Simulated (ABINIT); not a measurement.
# TiNb (Cmmm) in ABINIT: reference runs

Reference runs on TiNb: the cell as given.

Everything below comes from runs of ABINIT 10.8.3 (patched build). Logs are shortened: lines on timing, memory, paths and dates and some standing lists are left out, and cuts for length are marked. The log counts tension as positive stress, the text compression.

### 1 Starting point

Symmetry: Cmmm, No. 65, orthorhombic system. The conventional cell has a = 3.282 Å, b = 4.636 Å, c = 4.646 Å, α = 90.00°, β = 90.00°, γ = 90.00°. Around Nb (site symmetry mmm) lie 4 Nb at 2.84 Å and 4 Ti at 2.84 Å. Ti (site symmetry mmm) has 4 Ti at 2.84 Å and 4 Nb at 2.84 Å as nearest neighbours.

The cell comes from a database or a generator and needn't be the stable form of this composition.

### 2 Single point, PBEsol

File run.abi:

```
pp_dirpath "./"
pseudos "Nb.upf, Ti.upf"

acell 2.8401109569 2.8401109569 4.64594597 Angstrom
rprim
     0.5777958872    -0.8161812990     0.0000000000
     0.5777958872     0.8161812990     0.0000000000
     0.0000000000     0.0000000000     1.0000000000
ntypat 2
znucl 41 22
natom 2
typat 1 2
xcart
     0.0000000000     0.0000000000     0.0000000000
     3.1010489420     0.0000000000     4.3897827366
chkprim 0
chksymtnons 0
tolsym 1.0e-6

ecut 42.0

kptopt 1
ngkpt 10 10 6
nshiftk 1
shiftk 0.0 0.0 0.0

ixc -116133

nband 17
occopt 3
tsmear 0.00183747

nstep 100
tolvrs 1.0e-10

iomode 3
prtwf 0
prtden 0
prteig 0
prtebands 0
enunit 1
```

Potentials or basis: PseudoDojo NC SR PBEsol v0.4.1 standard.

The run is started by

```console
> abinit run.abi > log 2>&1
```

run.abo:

```text
.Version 10.8.3 of ABINIT
 Symmetries : space group Cm m m (# 65); Bravais oC (1-face-center ortho.)
================================================================================
 Values of the parameters that define the memory need of the present run
     intxc =       0    ionmov =       0      iscf =       7    lmnmax =       6
     lnmax =       6     mgfft =      54  mpssoang =       3    mqgrid =    3001
     natom =       2  nloc_mem =       1    nspden =       1   nspinor =       1
    nsppol =       1      nsym =       8    n1xccc =    2501    ntypat =       2
    occopt =       3   xclevel =       2
       mpw =        3122          nfft =       55296          nkpt =         124
================================================================================
================================================================================

--------------------------------------------------------------------------------
------------- Echo of variables that govern the present computation ------------
--------------------------------------------------------------------------------
 -outvars: echo values of preprocessed input variables --------
            acell      5.3670318757E+00  5.3670318757E+00  8.7795654791E+00 Bohr
              amu      9.29063800E+01  4.78800000E+01
          chkprim           0
      chksymtnons           0
             ecut      4.20000000E+01 Hartree
           enunit           1
                       outvar_i_n : Printing only first  50 k-points.
              ixc     -116133
                       outvar_i_n : Printing only first  50 k-points.
         kptrlatt       10    0    0      0   10    0      0    0    6
          kptrlen      5.26773929E+01
            natom           2
            nband          17
            ngfft          32      32      54
             nkpt         124
            nstep         100
             nsym           8
           ntypat           2
                       prtocc : prtvol=0, do not print more k-points.
           occopt           3
           prtden           0
        prtebands           0
           prteig           0
            prtwf           0
            rprim      5.7779588720E-01 -8.1618129900E-01  0.0000000000E+00
                       5.7779588720E-01  8.1618129900E-01  0.0000000000E+00
                       0.0000000000E+00  0.0000000000E+00  1.0000000000E+00
          spgroup          65
           tolsym      1.00000000E-06
           tolvrs      1.00000000E-10
           tsmear      1.83747000E-03 Hartree
            typat      1  2
                       outvars : Printing only first  50 k-points.
           xangst      0.0000000000E+00  0.0000000000E+00  0.0000000000E+00
                       1.6410044301E+00  0.0000000000E+00  2.3229729850E+00
            xcart      0.0000000000E+00  0.0000000000E+00  0.0000000000E+00
                       3.1010489443E+00  0.0000000000E+00  4.3897827395E+00
             xred      0.0000000000E+00  0.0000000000E+00  0.0000000000E+00
                       5.0000000000E-01  5.0000000000E-01  5.0000000000E-01
            znucl       41.00000   22.00000

================================================================================

 chkinp: Checking input parameters for consistency.

================================================================================
== DATASET  1 ==================================================================

--- !DatasetInfo
iteration_state: {dtset: 1, }
dimensions: {natom: 2, nkpt: 124, mband: 17, nsppol: 1, nspinor: 1, nspden: 1, mpw: 3122, }
cutoff_energies: {ecut:  42.0, pawecutdg:  -1.0, }
electrons: {nelect:   2.50000000E+01, charge:   0.00000000E+00, occopt:   3.00000000E+00, tsmear:   1.83747000E-03, }
meta: {optdriver: 0, ionmov: 0, optcell: 0, iscf: 7, paral_kgb: 0, }
...

 Real(R)+Recip(G) space primitive vectors, cartesian coordinates (Bohr,Bohr^-1):
 R(1)=  3.1010489 -4.3804710  0.0000000  G(1)=  0.1612358 -0.1141430  0.0000000
 R(2)=  3.1010489  4.3804710  0.0000000  G(2)=  0.1612358  0.1141430  0.0000000
 R(3)=  0.0000000  0.0000000  8.7795655  G(3)=  0.0000000  0.0000000  0.1139009
 Unit cell volume ucvol=  2.3852420E+02 bohr^3
 Angles (23,13,12)=  9.00000000E+01  9.00000000E+01  1.09408668E+02 degrees

 getcut: wavevector=  0.0000  0.0000  0.0000  ngfft=  32  32  54
         ecut(hartree)=     42.000   => boxcut(ratio)=   2.04419

--- Pseudopotential description ------------------------------------------------
- pspini: atom type   1  psp file is ./Nb.upf
12 -116133 2 -1 1660                          pspcod,pspxc,lmax,lloc,mmax
     nproj     2     2     2

- pspini: atom type   2  psp file is ./Ti.upf
12 -116133 2 -1 1586                          pspcod,pspxc,lmax,lloc,mmax
     nproj     2     2     2

   7.60918525E+02                                ecore*ucvol(ha*bohr**3)
--------------------------------------------------------------------------------

================================================================================

--- !BeginCycle
iteration_state: {dtset: 1, }
solver: {iscf: 7, nstep: 100, nline: 4, wfoptalg: 0, }
tolerances: {tolvrs: 1.00E-10, }
...

     iter   Etot(hartree)      deltaE(h)  residm     vres2
 ETOT  1  -121.38512125604    -1.214E+02 1.681E-01 9.115E+02
 ETOT  2  -121.15769807257     2.274E-01 7.678E-02 4.086E+03
 ETOT  3  -121.34807858677    -1.904E-01 2.036E-01 1.690E+03
 ETOT  4  -121.54906167812    -2.010E-01 1.041E-02 3.088E+00
 ETOT  5  -121.54978049027    -7.188E-04 8.834E-03 4.877E-01
 ETOT  6  -121.54984846010    -6.797E-05 3.779E-03 7.479E-02
 ETOT  7  -121.54985859639    -1.014E-05 5.430E-03 3.917E-03
 ETOT  8  -121.54985945432    -8.579E-07 3.990E-03 3.148E-04
 ETOT  9  -121.54985957836    -1.240E-07 4.249E-03 4.312E-05
 ETOT 10  -121.54985960022    -2.186E-08 1.981E-03 2.000E-06
 ETOT 11  -121.54985960447    -4.250E-09 3.662E-03 3.735E-08
 ETOT 12  -121.54985960544    -9.721E-10 1.990E-03 1.331E-08
 ETOT 13  -121.54985960567    -2.364E-10 2.468E-03 1.891E-09
 ETOT 14  -121.54985960574    -6.168E-11 1.777E-03 5.237E-11

 At SCF step   14       vres2   =  5.24E-11 < tolvrs=  1.00E-10 =>converged.

 Cartesian components of stress tensor (hartree/bohr^3)
  sigma(1 1)=  2.13656044E-04  sigma(3 2)=  0.00000000E+00
  sigma(2 2)=  1.88697369E-04  sigma(3 1)=  0.00000000E+00
  sigma(3 3)=  1.82417542E-04  sigma(2 1)=  0.00000000E+00

--- !ResultsGS
iteration_state: {dtset: 1, }
comment   : Summary of ground state results
lattice_vectors:
- [  3.1010489,  -4.3804710,   0.0000000, ]
- [  3.1010489,   4.3804710,   0.0000000, ]
- [  0.0000000,   0.0000000,   8.7795655, ]
lattice_lengths: [   5.36703,    5.36703,    8.77957, ]
lattice_angles: [ 90.000,  90.000, 109.409, ] # degrees, (23, 13, 12)
lattice_volume:   2.3852420E+02
convergence: {deltae: -6.168E-11, res2:  5.237E-11, residm:  1.777E-03, diffor: null, }
etotal    :  -1.21549860E+02
entropy   :   0.00000000E+00
fermie    :   4.42071852E-01
cartesian_stress_tensor: # hartree/bohr^3
- [  2.13656044E-04,   0.00000000E+00,   0.00000000E+00, ]
- [  0.00000000E+00,   1.88697369E-04,   0.00000000E+00, ]
- [  0.00000000E+00,   0.00000000E+00,   1.82417542E-04, ]
pressure_GPa:  -5.7349E+00
xred      :
- [  0.0000E+00,   0.0000E+00,   0.0000E+00, Nb]
- [  5.0000E-01,   5.0000E-01,   5.0000E-01, Ti]
cartesian_forces: # hartree/bohr
- [ -0.00000000E+00,  -0.00000000E+00,  -0.00000000E+00, ]
- [ -0.00000000E+00,  -0.00000000E+00,  -0.00000000E+00, ]
force_length_stats: {min:   0.00000000E+00, max:   0.00000000E+00, mean:   0.00000000E+00, }
...

 Integrated electronic density in atomic spheres:
 ------------------------------------------------
 Atom  Sphere_radius  Integrated_density
    1        2.00000          9.45755137
    2        2.00000          9.51930218
================================================================================

 ----iterations are completed or convergence reached----

 Mean square residual over all n,k,spin=   11.092E-06; max=  17.765E-04
 reduced coordinates (array xred) for    2 atoms
       0.000000000000      0.000000000000      0.000000000000
       0.500000000000      0.500000000000      0.500000000000
 rms dE/dt=  0.0000E+00; max dE/dt=  0.0000E+00; dE/dt below (all hartree)
    1       0.000000000000      0.000000000000      0.000000000000
    2       0.000000000000      0.000000000000      0.000000000000

 cartesian coordinates (angstrom) at end:
    1      0.00000000000000     0.00000000000000     0.00000000000000
    2      1.64100443008848     0.00000000000000     2.32297298500000

 cartesian forces (hartree/bohr) at end:
    1     -0.00000000000000    -0.00000000000000    -0.00000000000000
    2     -0.00000000000000    -0.00000000000000    -0.00000000000000
 frms,max,avg= 0.0000000E+00 0.0000000E+00   0.000E+00  0.000E+00  0.000E+00 h/b

 cartesian forces (eV/Angstrom) at end:
    1     -0.00000000000000    -0.00000000000000    -0.00000000000000
    2     -0.00000000000000    -0.00000000000000    -0.00000000000000
 frms,max,avg= 0.0000000E+00 0.0000000E+00   0.000E+00  0.000E+00  0.000E+00 e/A
 length scales=  5.367031875731  5.367031875731  8.779565479065 bohr
              =  2.840110956900  2.840110956900  4.645945970000 angstroms
 Fermi (or HOMO) energy (eV) =  12.02939   Average Vxc (eV)= -12.39599
 Eigenvalues (   eV  ) for nkpt= 124  k points:
 kpt#   1, nband= 17, wtk=  0.00167, kpt=  0.0000  0.0000  0.0000 (reduced coord)
 -44.21824  -42.09687  -20.65813  -20.38165  -20.28955  -18.15208  -17.72874  -17.51781
   6.07752    8.84744   10.85079   12.75896   12.76606   12.77899   13.71039   14.78594
  14.85310
 prteigrs : prtvol=0 or 1, do not print more k-points.

--- !EnergyTerms
iteration_state     : {dtset: 1, }
comment             : Components of total free energy in Hartree
kinetic             :  4.16054681538304E+01
hartree             :  1.94984278185217E+01
xc                  : -2.16217095065353E+01
Ewald energy        : -9.17488722845177E+01
psp_core            :  3.19011033796310E+00
local_psp           : -8.06987698576074E+01
non_local_psp       :  8.22657567417962E+00
internal            : -1.21548769664166E+02
'-kT*entropy'       : -1.08994156978265E-03
total_energy        : -1.21549859605735E+02
total_energy_eV     : -3.30754017787643E+03
band_energy         : -1.14178684059314E+01
...

 Cartesian components of stress tensor (hartree/bohr^3)
  sigma(1 1)=  2.13656044E-04  sigma(3 2)=  0.00000000E+00
  sigma(2 2)=  1.88697369E-04  sigma(3 1)=  0.00000000E+00
  sigma(3 3)=  1.82417542E-04  sigma(2 1)=  0.00000000E+00

-Cartesian components of stress tensor (GPa)         [Pressure= -5.7349E+00 GPa]
- sigma(1 1)=  6.28597783E+00  sigma(3 2)=  0.00000000E+00
- sigma(2 2)=  5.55166825E+00  sigma(3 1)=  0.00000000E+00
- sigma(3 3)=  5.36690938E+00  sigma(2 1)=  0.00000000E+00

== END DATASET(S) ==============================================================
================================================================================

 -outvars: echo values of variables after computation  --------
            acell      5.3670318757E+00  5.3670318757E+00  8.7795654791E+00 Bohr
           etotal     -1.2154985961E+02
            fcart     -0.0000000000E+00 -0.0000000000E+00 -0.0000000000E+00
                      -0.0000000000E+00 -0.0000000000E+00 -0.0000000000E+00
            rprim      5.7779588720E-01 -8.1618129900E-01  0.0000000000E+00
                       5.7779588720E-01  8.1618129900E-01  0.0000000000E+00
                       0.0000000000E+00  0.0000000000E+00  1.0000000000E+00
           strten      2.1365604367E-04  1.8869736859E-04  1.8241754223E-04
                       0.0000000000E+00  0.0000000000E+00  0.0000000000E+00
           xangst      0.0000000000E+00  0.0000000000E+00  0.0000000000E+00
                       1.6410044301E+00  0.0000000000E+00  2.3229729850E+00
             xred      0.0000000000E+00  0.0000000000E+00  0.0000000000E+00
                       5.0000000000E-01  5.0000000000E-01  5.0000000000E-01
 Calculation completed.
```

Run time: 4.1 min. Hardware: 1 thread of Arm Neoverse V1, shared host; peak memory 0.16 GiB.

Results:

```yaml
Free_energy: -3307.5402 eV
Pressure: -5.7 GPa
Band_gap_on_the_k_mesh: none (metal or under the smearing width)
Valence_electrons_inside_the_program's_atomic_spheres: Nb 9.46; Ti 9.52
```
